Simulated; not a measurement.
The elements of this relaxed trial crystal are hidden behind letters.

```
lattice vectors (Å)
   4.6908    0.0000    0.0000
   0.0000    4.6908    0.0000
   0.0000    0.0000    6.1338
fractional positions
X 0.5000 0.0000 0.5000
X 0.0000 0.5000 0.5000
Z 0.5000 0.5000 0.7765
Z 0.5000 0.0000 0.0000
Z 0.0000 0.5000 0.0000
Z 0.5000 0.5000 0.2235
```

Level of theory: DFT PBE, scalar-relativistic, plane waves, PAW. The final run on the 6-atom cell used 420 eV, a Γ-centred 8×8×6 mesh, 0.10 eV smearing and collinear spin.

| Property | Result |
| --- | --- |
| Space group | P4/mmm (No. 123) |
| Conventional cell | a = 4.691 Å, c = 6.134 Å |
| Volume per atom | 22.49 Å³ |
| Density | 2.43 g/cm³ |
| Energy over the elements | +0.13 eV/atom |
| Gap on the 8×8×6 mesh of the 6-atom cell | 0 eV (a metal) |
| Net moment per atom | 0.30 μB |

Energies are uncorrected and count from the elements' standard states at the same level.

Task: X is a d-block element of period 4 and Z is a p-block element of period 3. Which elements are they?

Result: X = Sc, Z = Al, so the formula is ScAl2. Density times volume gives a mean mass of 2.43 × 22.49/1.6605 = 32.9 u per atom, and this set has 33.0 u. Among the elements that the hints allow, noble gases aside, only these give it. Around Sc lie 6 Al at 2.89–3.07 Å and 4 Sc at 3.32 Å; Al on a site of symmetry 4mm has 5 Al at 2.72–2.74 Å, 4 Sc at 2.89 Å and 1 Al at 3.39 Å; Al on a site of symmetry mmm has 4 Al at 2.72 Å, 2 Sc at 3.07 Å and 4 Al at 3.32 Å.

Another magnetic order may lie lower. Symmetry constrained the relaxation, so the result can be a saddle point. Another cell of ScAl2 relaxed alike but without spin, in Fd-3m (a Materials Project cell), lies 0.61 eV/atom lower, so this cell isn't the stable form at this level.

Wall times with 6 atoms in the input, where recorded: PBE single point (2 runs), 1.8 to 7.8 s each; PBE cell relaxation (3 runs), 14 to 74 s each. They ran on one thread of Intel Xeon 6975P-C (Granite Rapids). Launch command: `dft run input.yaml --threads 1 --pin off --max-ram 2560MiB --backend cpu --events-out ev --progress --plain --runs-dir out`. This isn't a like-for-like benchmark. The hosts were shared, and the program was a development build.
